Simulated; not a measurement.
# SCF questions for Ni

The cell (1 atom) is Ni as an experimental structure (space group Fm-3m). Source: COD entry 9012991, which need not be the ambient phase.

```
Ni
1.0
     0.00000    1.76835    1.76835
     1.76835    0.00000    1.76835
     1.76835    1.76835    0.00000
Ni
1
Cartesian
  0.0000 0.0000 0.0000
```

Site labels below count the atoms in this order, from 1.

These are results of DFT, PBE, PAW, plane waves, scalar-relativistic, not measurements.

- Plane-wave cutoff: 420 eV
- k-point mesh: 15×15×15 (Γ-centred)
- Occupations: Fermi–Dirac smearing, 0.1 eV
- Valence electrons: 18
- Spin: collinear, starting moments Ni1 2.00 μB

The total moment includes the space between the atomic spheres.

The starting density is a sum of atomic densities. β is the mixing step of the charge; the magnetisation has a step of its own, which the program sets unless it is named.

A small moment in a metal is sensitive to the mesh and the smearing. With one magnetic atom in the cell its copies can only be parallel; orders in a larger cell may lie lower. Only one magnetic start was run, with no search, so the state need not be the lowest.

Default run: converged in 9 iterations, spin-polarised, site moments Ni1 0.68 μB, total 0.64 μB per cell, no gap on the k-mesh. The search for lower states is off, and runs that name a mixer don't switch to direct minimisation.

Problem. Change to 0 bands beyond the filled ones (limit 60 iterations). Does it converge, and to what?

Solution. Input refused. inconsistent input (scf.n_extra_bands): n_bands = 9 cannot host the net starting moment |Σ_I m_I| = 2.0000 μB: with N_el = 18 the majority spin channel must hold (N_el + |M|)/2 = 10.0000 electrons at no more than one per band — at least 10 bands (9 bands cap the reachable moment at 2·n_bands − N_el = 0.0000 μB) [...]

Problem. What happens with cutoff 600 eV?

Solution. Converged in 9 iterations: free energy shifted by -2.1 meV/atom.

Problem. What happens with k-point mesh 8x8x8 (limit 60 iterations)?

Solution. Converged in 9 iterations: free energy shifted by -1.3 meV/atom, pressure -2.4 GPa against -2.6, moments Ni1 0.73 μB against Ni1 0.68.

Problem. What happens with direct minimisation (limit 150 iterations)?

Solution. Converged in 12 iterations: the same free energy.

Problem. What happens with Broyden, β 0.5, history 4, no preconditioner (limit 60 iterations)?

Solution. Converged in 14 iterations: the same free energy.

Problem. Rank these settings by the iterations they needed, fewest first.
A. Broyden, β 0.5, history 4, no preconditioner
B. direct minimisation
C. default SCF settings
D. linear mixing, β 0.2, Kerker
E. Anderson, β 0.5, history 2, no preconditioner

Solution. C (9), B (12), A (14), E (18), D (57).

Cost: 7 of the runs behind this took 0.67 to 5.6 s of wall time each (median 2.7 s), on 2 threads of Arm Neoverse V1. Launch command: `dft run input.yaml --threads 2 --pin off --max-ram 5120MiB --backend cpu --events-out ev --progress --plain --runs-dir out`. The machines were shared, and the program was a development build.
